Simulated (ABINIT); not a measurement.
# WO3 (Pm-3m) in ABINIT: notebook

Aim: see how the results for WO3 move with the level of theory and the settings. Levels: r2SCAN, TB-mBJ, LDA, PBEsol. Tasks: band structure, equation of state.

All numbers are computed with ABINIT 10.8.3 (patched build); they aren't measurements. Logs are shortened: lines on timing, memory, paths and dates and some standing lists are left out, and cuts for length are marked. The log counts tension as positive stress, the text compression.

## 1. The crystal as given

It takes space group Pm-3m (No. 221, cubic). The conventional cell has a = 3.806 Å, b = 3.806 Å, c = 3.806 Å, α = 90.00°, β = 90.00°, γ = 90.00°. W (site symmetry m-3m) has 6 O at 1.90 Å as nearest neighbours. Around O (site symmetry 4/mmm) lie 2 W at 1.90 Å.

The cell comes from a database or a generator and needn't be the stable form of this composition.

## 2. Band structure, r2SCAN

File run.abi:

```
# Datasets: ground state, then fixed potential
ndtset 2

# Pseudopotentials
pp_dirpath "./"
pseudos "W.GGA_PBE-JTH.xml, O.GGA_PBE-JTH.xml"

# Structure
acell 3.80620475 3.80620475 3.80620475 Angstrom
rprim
     1.0000000000     0.0000000000     0.0000000000
     0.0000000000     1.0000000000     0.0000000000
     0.0000000000     0.0000000000     1.0000000000
ntypat 2
znucl 74 8
natom 4
typat 1 2 2 2
xcart
     0.0000000000     0.0000000000     0.0000000000
     3.5963422759     0.0000000000     0.0000000000
     0.0000000000     3.5963422759     0.0000000000
     0.0000000000     0.0000000000     3.5963422759

# Plane-wave basis
ecut 28.0
pawecutdg 50.0
pawovlp 30

# Exchange and correlation
ixc -497498
usekden 1
pawxcdev 0

# Bands and occupations
occopt 3
tsmear 0.05 eV

# SCF cycle
nstep 100

# Output
iomode 3
prtwf 0
prteig 0
prtebands 0
enunit 1
prtden1 1
prtkden1 1

# Dataset 1
kptopt1 1
ngkpt1 7 7 7
nshiftk1 1
shiftk1 0.0 0.0 0.0
nband1 20
tolvrs1 1.0e-7

# Dataset 2: bands along G-X-M-G-R-X
iscf2 -2
getden2 1
getkden2 1
nband2 26
nbdbuf2 4
tolwfr2 1.0e-11
kptopt2 -5
ndivsm2 6
prteig2 1
prtvol2 -3
kptbounds2
     0.0000000000     0.0000000000     0.0000000000
     0.0000000000     0.5000000000     0.0000000000
     0.5000000000     0.5000000000     0.0000000000
     0.0000000000     0.0000000000     0.0000000000
     0.5000000000     0.5000000000     0.5000000000
     0.0000000000     0.5000000000     0.0000000000
```

Potentials or basis: JTH PAW PBE v2.0.

Started as:

```sh
$ abinit run.abi > log 2>&1
```

run.abo:

```text
.Version 10.8.3 of ABINIT
 DATASET    1 : space group Pm -3 m (#221); Bravais cP (primitive cubic)
================================================================================
 Values of the parameters that define the memory need for DATASET  1.
     intxc =       0    ionmov =       0      iscf =      17    lmnmax =      18
     lnmax =       6     mgfft =      36  mpssoang =       3    mqgrid =    3001
     natom =       4  nloc_mem =       2    nspden =       1   nspinor =       1
    nsppol =       1      nsym =      48    n1xccc =       1    ntypat =       2
    occopt =       3   xclevel =       2
       mpw =        2649          nfft =       46656          nkpt =          20
 PAW method is used; the additional fine FFT grid is defined by:
   mgfftf=        48    nfftf =    110592
================================================================================
================================================================================

 DATASET    2 : space group Pm -3 m (#221); Bravais cP (primitive cubic)
================================================================================
 Values of the parameters that define the memory need for DATASET  2.
     intxc =       0    ionmov =       0      iscf =      -2    lmnmax =      18
     lnmax =       6     mgfft =      36  mpssoang =       3    mqgrid =    3001
     natom =       4  nloc_mem =       2    nspden =       1   nspinor =       1
    nsppol =       1      nsym =      48    n1xccc =       1    ntypat =       2
    occopt =       3   xclevel =       2
       mpw =        2657          nfft =       46656          nkpt =          39
 PAW method is used; the additional fine FFT grid is defined by:
   mgfftf=        48    nfftf =    110592
================================================================================
================================================================================

--------------------------------------------------------------------------------
------------- Echo of variables that govern the present computation ------------
--------------------------------------------------------------------------------
 -outvars: echo values of preprocessed input variables --------
            acell      7.1926845566E+00  7.1926845566E+00  7.1926845566E+00 Bohr
              amu      1.83850000E+02  1.59994000E+01
             ecut      2.80000000E+01 Hartree
           enunit           1
           getden1          0
           getden2          1
          getkden1          0
          getkden2          1
             iscf1         17
             iscf2         -2
              ixc     -497498
           jdtset        1    2
           kptopt1          1
           kptopt2         -5
[... 752 lines left out ...]

 ----iterations are completed or convergence reached----

 Mean square residual over all n,k,spin=   46.162E-13; max=  99.359E-13
 reduced coordinates (array xred) for    4 atoms
       0.000000000000      0.000000000000      0.000000000000
       0.500000000000      0.000000000000      0.000000000000
       0.000000000000      0.500000000000      0.000000000000
       0.000000000000      0.000000000000      0.500000000000

 cartesian coordinates (angstrom) at end:
    1      0.00000000000000     0.00000000000000     0.00000000000000
    2      1.90310237500000     0.00000000000000     0.00000000000000
    3      0.00000000000000     1.90310237500000     0.00000000000000
    4      0.00000000000000     0.00000000000000     1.90310237500000
 length scales=  7.192684556629  7.192684556629  7.192684556629 bohr
              =  3.806204750000  3.806204750000  3.806204750000 angstroms
 Eigenvalues (   eV  ) for nkpt=  39  k points:
 kpt#   1, nband= 26, wtk=  1.00000, kpt=  0.0000  0.0000  0.0000 (reduced coord)
 -75.98379  -39.37563  -39.37563  -39.37563  -18.47244  -17.72449  -17.72449   -2.20272
  -2.20272   -2.20272   -0.21700   -0.21700   -0.21700   -0.08905   -0.08905   -0.08905
   1.91606    1.91606    1.91606    6.77121    6.77121    8.23514   16.12781   16.12781
  16.22589   18.80877
 kpt#   2, nband= 26, wtk=  1.00000, kpt=  0.0000  0.0833  0.0000 (reduced coord)
 -75.98373  -39.38151  -39.37539  -39.37539  -18.43630  -17.72312  -17.67451   -2.43732
  -2.21059   -2.21059   -0.44581   -0.44581   -0.34732   -0.23752   -0.12390   -0.12390
   1.91967    2.27633    2.27633    6.77203    7.18307    8.36546   15.87064   16.24332
  16.31686   18.77995
 kpt#   3, nband= 26, wtk=  1.00000, kpt=  0.0000  0.1667  0.0000 (reduced coord)
 -75.98357  -39.39752  -39.37476  -39.37476  -18.35569  -17.71939  -17.51069   -3.16245
  -2.23905   -2.23905   -0.92729   -0.92729   -0.79533   -0.29297   -0.12736   -0.12736
   1.92956    3.04031    3.04031    6.77427    8.04876    8.79604   15.25078   16.57168
  16.64846   18.70541
 kpt#   4, nband= 26, wtk=  1.00000, kpt=  0.0000  0.2500  0.0000 (reduced coord)
 -75.98334  -39.41928  -39.37388  -39.37388  -18.28080  -17.71428  -17.22663   -4.20809
[... 164 lines left out ...]
 -75.98259  -39.46128  -39.38448  -39.38434  -17.97719  -17.54268  -16.46076   -6.24589
  -3.18486   -3.02061   -2.51970   -2.44837   -1.29342   -0.76297   -0.21056   -0.09036
   3.11770    5.50039    5.56615    8.06961   10.83115   11.24865   13.21923   16.82552
  17.49601   18.88559
 kpt#  38, nband= 26, wtk=  1.00000, kpt=  0.0625  0.5000  0.0625 (reduced coord)
 -75.98279  -39.46211  -39.37535  -39.37531  -18.14179  -17.66280  -16.46805   -6.24698
  -2.78901   -2.70245   -1.96427   -1.95710   -1.25030   -0.49963   -0.38403   -0.17929
   2.35030    5.42143    5.43986    7.14208   10.26504   11.13223   12.95608   17.88595
  18.04889   18.85071
 kpt#  39, nband= 26, wtk=  1.00000, kpt=  0.0000  0.5000  0.0000 (reduced coord)
 -75.98287  -39.46240  -39.37214  -39.37214  -18.19828  -17.70404  -16.47061   -6.24760
  -2.56670   -2.56670   -1.77931   -1.77931   -1.50603   -0.51270   -0.11302   -0.11302
   1.97047    5.39733    5.39733    6.78337   10.05407   11.08570   12.86186   18.22470
  18.76447   18.86512

== END DATASET(S) ==============================================================
================================================================================

 -outvars: echo values of variables after computation  --------
            acell      7.1926845566E+00  7.1926845566E+00  7.1926845566E+00 Bohr
           etotal1    -7.3994661489E+01
            fcart1    -0.0000000000E+00 -0.0000000000E+00 -0.0000000000E+00
                      -0.0000000000E+00 -0.0000000000E+00 -0.0000000000E+00
                      -0.0000000000E+00 -0.0000000000E+00 -0.0000000000E+00
                      -0.0000000000E+00 -0.0000000000E+00 -0.0000000000E+00
           strten1     7.6356299662E-05  7.6356299662E-05  7.6356299662E-05
                       0.0000000000E+00  0.0000000000E+00  0.0000000000E+00
           xangst      0.0000000000E+00  0.0000000000E+00  0.0000000000E+00
                       1.9031023750E+00  0.0000000000E+00  0.0000000000E+00
                       0.0000000000E+00  1.9031023750E+00  0.0000000000E+00
                       0.0000000000E+00  0.0000000000E+00  1.9031023750E+00
             xred      0.0000000000E+00  0.0000000000E+00  0.0000000000E+00
                       5.0000000000E-01  0.0000000000E+00  0.0000000000E+00
                       0.0000000000E+00  5.0000000000E-01  0.0000000000E+00
                       0.0000000000E+00  0.0000000000E+00  5.0000000000E-01
 Calculation completed.
```

Wall time 4.1 min (1 thread of Intel Xeon Platinum 8488C (Sapphire Rapids), shared host); peak memory 0.19 GiB.

Results:

```
Free energy             : -2013.4973 eV
Pressure                : -2.2 GPa
Band gap on the k mesh  : 0.98 eV, indirect (least direct gap 2.01 eV)
Band gap along the path : 0.92 eV, indirect (least direct gap 2.01 eV)
```

Levels at the corners of the path, in eV from the valence-band top:
```tsv
point	band 12	band 13	band 14	band 15	band 16	band 17	band 18	band 19	band 20	band 21
Γ	-1.22	-1.22	-1.09	-1.09	-1.09	0.92	0.92	0.92	5.77	5.77
X	-2.78	-2.51	-1.51	-1.11	-1.11	0.97	4.40	4.40	5.78	9.05
M	-3.51	-2.33	-1.96	-1.96	-0.01	4.42	4.42	5.80	7.38	11.05
Γ	-1.22	-1.22	-1.09	-1.09	-1.09	0.92	0.92	0.92	5.77	5.77
R	-5.46	-5.46	0.00	0.00	0.00	5.82	5.82	5.82	9.46	13.09
X	-2.78	-2.51	-1.51	-1.11	-1.11	0.97	4.40	4.40	5.78	9.05
```

Caveat: totals of a meta-GGA on PAW files have another zero than those of a GGA; the PAW data sets were made with another functional, which shifts forces and pressure a little; spin-orbit coupling is left out, which moves the levels of the heavy elements; the atomic spheres overlap. r2SCAN opens gaps a little over a GGA but as a rule still falls short of measured ones.

## 3. Band structure, TB-mBJ

Changes to run.abi since step 2:

```diff
@@ -5,3 +5,3 @@
 pp_dirpath "./"
-pseudos "W.GGA_PBE-JTH.xml, O.GGA_PBE-JTH.xml"
+pseudos "W.LDA_PW-JTH.xml, O.LDA_PW-JTH.xml"
 
@@ -29,3 +29,3 @@
 # Exchange and correlation
-ixc -497498
+ixc -208012
 usekden 1
@@ -39,2 +39,5 @@
 nstep 100
+diemix 0.3
+optforces 0
+optstress 0
```

Potentials or basis: JTH PAW LDA v2.0.

Started as:

```sh
$ abinit run.abi > log 2>&1
```

Run time: 16 min. Hardware: 1 thread of Intel Xeon Platinum 8488C (Sapphire Rapids), shared host; peak memory 0.19 GiB.

Results (log left out):

```
Band gap on the k mesh  : 1.74 eV, indirect (least direct gap 2.75 eV)
Band gap along the path : 1.69 eV, indirect (least direct gap 2.75 eV)
```

Levels at the corners of the path, in eV from the valence-band top:
| point | band 13 | band 14 | band 15 | band 16 | band 17 | band 18 | band 19 | band 20 |
| --- | --- | --- | --- | --- | --- | --- | --- | --- |
| Γ | -1.07 | -1.07 | -1.07 | -1.07 | 1.69 | 1.69 | 1.69 | 5.48 |
| X | -1.98 | -1.25 | -1.05 | -1.05 | 1.73 | 4.83 | 4.83 | 5.49 |
| M | -2.50 | -1.60 | -1.60 | -0.01 | 4.85 | 4.85 | 6.33 | 7.15 |
| Γ | -1.07 | -1.07 | -1.07 | -1.07 | 1.69 | 1.69 | 1.69 | 5.48 |
| R | -4.77 | 0.00 | 0.00 | 0.00 | 6.35 | 6.35 | 6.35 | 13.13 |
| X | -1.98 | -1.25 | -1.05 | -1.05 | 1.73 | 4.83 | 4.83 | 5.49 |

Caveat: the constant c of TB-mBJ comes from the pseudo density here, which moves gaps by up to 0.3 eV between sets of potentials; the PAW data sets were made with another functional, which shifts forces and pressure a little; spin-orbit coupling is left out, which moves the levels of the heavy elements; the atomic spheres overlap.

## 4. Equation of state, LDA

File run.abi:

```
# Datasets: one volume each
ndtset 7
getwfk -1
scalecart1 3*0.9795861087
scalecart2 3*0.9864848297
scalecart3 3*0.9932883884
scalecart4 3*1.0000000000
scalecart5 3*1.0066227096
scalecart6 3*1.0131594038
scalecart7 3*1.0196128224

# Pseudopotentials
pp_dirpath "./"
pseudos "W.LDA_PW-JTH.xml, O.LDA_PW-JTH.xml"

# Structure
acell 7.1926845517 7.1926845517 7.1926845517
rprim
     1.0000000000     0.0000000000     0.0000000000
     0.0000000000     1.0000000000     0.0000000000
     0.0000000000     0.0000000000     1.0000000000
ntypat 2
znucl 74 8
natom 4
typat 1 2 2 2
xred
     0.0000000000     0.0000000000     0.0000000000
     0.5000000000     0.0000000000     0.0000000000
     0.0000000000     0.5000000000     0.0000000000
     0.0000000000     0.0000000000     0.5000000000

# Plane-wave basis
ecut 23.0
pawecutdg 45.0
pawovlp 30

# k points
kptopt 1
ngkpt 7 7 7
nshiftk 1
shiftk 0.0 0.0 0.0

# Exchange and correlation
ixc 7

# Bands and occupations
nband 20
occopt 3
tsmear 0.05 eV

# SCF cycle
nstep 100
tolvrs 1.0e-9

# Output
iomode 3
prtwf 1
prtden 0
prteig 0
prtebands 0
enunit 1
```

Started as:

```sh
$ abinit run.abi > log 2>&1
```

Wall time 4.1 min (1 thread of Arm Neoverse N1, shared host); peak memory 0.14 GiB.

Results (log left out):

| Quantity | Value |
| --- | --- |
| Equilibrium volume | 13.46 Å³/atom |
| Bulk modulus | 260 GPa |
| Pressure derivative of the bulk modulus | 4.5 |

Energy against volume, from the lowest point:
| volume (Å³/atom) | energy (meV/atom) |
| --- | --- |
| 12.958 | 16.47 |
| 13.234 | 3.17 |
| 13.510 | 0.00 |
| 13.785 | 5.85 |
| 14.061 | 19.71 |
| 14.337 | 40.76 |
| 14.612 | 68.31 |

Caveat: pressures at fixed basis lie under the slope of the energies; the atomic spheres overlap.

## 5. Equation of state, PBEsol

Changes to run.abi since step 4:

```diff
@@ -13,3 +13,3 @@
 pp_dirpath "./"
-pseudos "W.LDA_PW-JTH.xml, O.LDA_PW-JTH.xml"
+pseudos "W.GGA_PBE-JTH.xml, O.GGA_PBE-JTH.xml"
 
@@ -34,2 +34,3 @@
 pawecutdg 45.0
+pawxcdev 0
 pawovlp 30
@@ -43,3 +44,3 @@
 # Exchange and correlation
-ixc 7
+ixc -116133
```

Potentials or basis: JTH PAW PBE v2.0.

Started as:

```sh
$ abinit run.abi > log 2>&1
```

Wall time 5.8 min (1 thread of Arm Neoverse N1, shared host); peak memory 0.16 GiB.

It converged, with:

```
Equilibrium volume                      : 13.81 Å³/atom
Bulk modulus                            : 246 GPa
Pressure derivative of the bulk modulus : 4.5
```

Energy against volume, from the lowest point:
```
volume (Å³/atom)  energy (meV/atom)
          12.958              44.78
          13.234              19.58
          13.510               5.03
          13.785               0.00
          14.061               3.45
          14.337              14.54
          14.612              32.51
```

Caveat: pressures at fixed basis lie under the slope of the energies; the PAW data sets were made with another functional, which shifts forces and pressure a little; the atomic spheres overlap. Spin-orbit coupling is left out, which matters for the levels of W.

## 6. Overview

| task | level | potentials or basis | cutoff (eV) | fine-grid cutoff | gap on the mesh (eV) | V0 of scaled cells (Å³/atom) | B0 (GPa) |
| --- | --- | --- | --- | --- | --- | --- | --- |
| band structure | r2SCAN | JTH PAW PBE v2.0 | 762 | 1360.57 eV | 0.98 | - | - |
| band structure | TB-mBJ | JTH PAW LDA v2.0 | 762 | 1360.57 eV | 1.74 | - | - |
| equation of state | LDA | JTH PAW LDA v2.0 | 626 | 1224.51 eV | - | 13.46 | 260 |
| equation of state | PBEsol | JTH PAW PBE v2.0 | 626 | 1224.51 eV | - | 13.81 | 246 |

Alike in all rows: no spin polarisation; cell as given; k mesh 7 × 7 × 7; smearing fermi-dirac 0.05 eV.

Caveats: the atomic spheres overlap; the PAW data sets were made with another functional, which shifts forces and pressure a little (some runs); spin-orbit coupling is left out, which moves the levels of the heavy elements (some runs); pressures at fixed basis lie under the slope of the energies (some runs); totals of a meta-GGA on PAW files have another zero than those of a GGA (some runs); the constant c of TB-mBJ comes from the pseudo density here, which moves gaps by up to 0.3 eV between sets of potentials (some runs).

Total energies depend on the potentials used, so only differences within one code and one set of settings carry meaning.
